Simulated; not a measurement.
## Zn8B3H3O14: Quadrupolar parameters

The cell is a computed structure from the Materials Project (it need not be an observed phase), taken as it stands.

```cif
data_Zn8B3H3O14
_symmetry_space_group_name_H-M 'R32:H'
_symmetry_Int_Tables_number 155
_cell_length_a 8.2388
_cell_length_b 8.2388
_cell_length_c 17.8756
_cell_angle_alpha 90.000
_cell_angle_beta 90.000
_cell_angle_gamma 120.000
loop_
_atom_site_label
_atom_site_type_symbol
_atom_site_symmetry_multiplicity
_atom_site_Wyckoff_symbol
_atom_site_fract_x
_atom_site_fract_y
_atom_site_fract_z
Zn1 Zn 6 c 0.0000 0.0000 0.4082
Zn2 Zn 18 f 0.7694 0.9773 0.7479
B B 9 e 0.2981 0.0000 0.5000
H H 9 d 0.6667 0.1936 0.3333
O15 O 9 d 0.4098 0.3333 0.3333
O16 O 6 c 0.0000 0.0000 0.7035
O18 O 18 f 0.9028 0.1664 0.5550
O20 O 9 e 0.5323 0.5323 0.5000
```

One atom of each set is listed; the run and its k-mesh use a cell of 28 atoms with edges of 7.62, 7.62, 7.62 Å.

Computed with an electronic-structure code: DFT, r2SCAN, plane waves and PAW, scalar-relativistic, 500 eV cutoff, Γ-centred 3×3×3 k-points, Fermi–Dirac smearing 0.02 eV.

C_Q = eQV_zz/h, which is 24.18 MHz for Q = 1 b and V_zz = 10²¹ V/m²; η = (V_xx − V_yy)/V_zz.

67Zn: I = 5/2, Q = 122.0 mb; 10B: I = 3, Q = 84.59 mb; 2H: I = 1, Q = 2.858 mb; ¹⁷O: I = 5/2, Q = -25.58 mb. Nuclear quadrupole moments: year-2017 set (Pyykkö).

Q: Which values are expected at the nuclei?

A: 

| site | atoms | first shell | V_zz (10²¹ V/m²) | η | C_Q (MHz) |
| --- | --- | --- | --- | --- | --- |
| Zn1 | 2 | 4 O at 2.00–2.01 Å; also 3 O at 3.24 Å | -1.28 | 0.00 | -3.77 |
| Zn2 | 6 | 4 O at 1.96–2.00 Å; also 1 O at 3.16 Å | 1.53 | 0.91 | 4.51 |
| B | 3 | 3 O at 1.38–1.40 Å | 2.59 | 0.07 | 5.29 |
| H | 3 | 1 O at 0.97 Å | 4.64 | 0.06 | 0.321 |
| O15 | 3 | 1 H at 0.97 Å, 2 Zn at 1.96 Å | 14.15 | 0.80 | -8.75 |
| O16 | 2 | 4 Zn at 1.98–2.00 Å | 1.70 | 0.00 | -1.05 |
| O18 | 6 | 1 B at 1.38 Å, 2 Zn at 2.00–2.01 Å; also 2 Zn at 3.16–3.24 Å | -7.71 | 0.45 | 4.77 |
| O20 | 3 | 1 B at 1.40 Å, 2 Zn at 1.98 Å | 5.56 | 0.80 | -3.44 |

An axis of threefold or higher order runs through Zn1 and O16, so V_zz lies along it and η is zero. At B V_zz stands upright on the plane through its three neighbours (within 1°). At H V_zz points along its bond to O (within 1°).

At this cell the r2SCAN pressure is -5 GPa, so with r2SCAN the cell would shrink if it were relaxed. The entry's cell may itself be off. The largest force is 0.6 eV/Å, so the atoms aren't at the calculated equilibrium and relaxing them would move these values. With these PAW files V_zz is typically within 2 to 3 % of all-electron values, but misses above 10 % occur on Zn.

The run behind this (28 atoms in its input) took 50 s (wall time) on one thread of Intel Xeon 6975P-C (Granite Rapids). The command was `dft run input.yaml --threads 1 --pin off --max-ram 2560MiB --backend cpu --events-out ev --progress --plain --runs-dir out`. The host was shared, so the time is rough. The program was a development build.
